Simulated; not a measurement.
Cell and atoms are relaxed with the symmetry kept. Start:

```cif
data_structure
_symmetry_space_group_name_H-M 'R-3m:H'
_symmetry_Int_Tables_number 166
_cell_length_a 2.8106
_cell_length_b 2.8106
_cell_length_c 14.4435
_cell_angle_alpha 90.000
_cell_angle_beta 90.000
_cell_angle_gamma 120.000
_cell_volume 98.81
loop_
_atom_site_label
_atom_site_type_symbol
_atom_site_symmetry_multiplicity
_atom_site_Wyckoff_symbol
_atom_site_fract_x
_atom_site_fract_y
_atom_site_fract_z
_atom_site_occupancy
Ni1 Ni 3 a 0.00000 0.00000 0.00000 1
O1 O 6 c 0.66667 0.33333 0.93463 1
```

Method: DFT PBE+D3(BJ), scalar-relativistic, plane waves, PAW.

Cutoff 420 eV; k points 12×12×12 on the computed 3-atom cell (Γ-centred); Gaussian smearing, width 0.02 eV; no spin polarisation.

Q: What does it relax to?

A: The volume is unchanged to within 0.01 Å³/atom to 10.98 Å³/atom, and the energy changes by under 0.1 meV/atom. Final structure:
```
CELL_PARAMETERS angstrom
1.40530 0.81135 4.81450
-1.40530 0.81135 4.81450
0.00000 -1.62270 4.81450
ATOMIC_POSITIONS crystal
Ni 0.00000 0.00000 0.00000
O 0.60130 0.60130 0.60130
O 0.39870 0.39870 0.39870
```

A run of the PBE+D3(BJ) cell relaxation behind this (3 atoms in its input) took 9.1 s on 2 threads of Intel Xeon Platinum 8259CL (Skylake/Cascade Lake), with a peak memory of 0.47 GiB. Command: `dft run input.yaml --threads 2 --pin off --max-ram 5120MiB --backend cpu --events-out ev --progress --plain --runs-dir out`. The host was shared, and the program was a development build.
